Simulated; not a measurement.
SnS, DFT, PBEsol, PAW with the program's default frozen-core files, scalar-relativistic, run on 1 thread of Arm Neoverse V1 on a shared host.

The cell is COD entry 1537798, as deposited and not checked against the literature; nothing was relaxed. The listed cell was then made from it by scaling, straining or moving an atom.

Command: `dft run input.yaml --threads 1 --pin off --max-ram 3072MiB --backend cpu --events-out ev --progress --plain --runs-dir out`

```yaml
crystal:
  lattice:
    - [0.0, 2.9192058577, 2.9192058577]
    - [2.9192058577, 0.0, 2.9192058577]
    - [2.9192058577, 2.9192058577, 0.0]
  atoms:
    - { symbol: Sn, position: [0.5, 0.5, 0.5] }
    - { symbol: S, position: [0.0, 0.0, 0.0] }
kpoints:
  mp_grid: { grid: [9, 9, 9] }
scf:
  occupations: { method: fermi_dirac, width: 0.03 }
hamiltonian:
  xc: pbesol
  pseudopotentials: { kind: paw }
output:
  forces: true
  stress: true
  eigenvalues: true
  efg: { contact_densities: true }
```

**Question.** How large is the problem that the program sets up?

**Answer.** 35 irreducible k-points, 941 plane waves at Γ, 14 bands.

**Question.** About how long does it take, and how much memory does it use?

**Answer.** 3.3 s of wall time for 6 SCF iterations, with a peak of 0.35 GiB. Times on shared machines scatter by tens of per cent.

**Question.** And the same cell and mesh by crystal-made all-electron datasets, asked for forces, stress, eigenvalues, efg, on the same hardware?

**Answer.** 4.6 s, peak memory 0.38 GiB.

**Question.** And the same cell and mesh by all-electron LAPW, asked for forces, stress, eigenvalues, on the same hardware?

**Answer.** 7.6 s, peak memory 0.29 GiB.
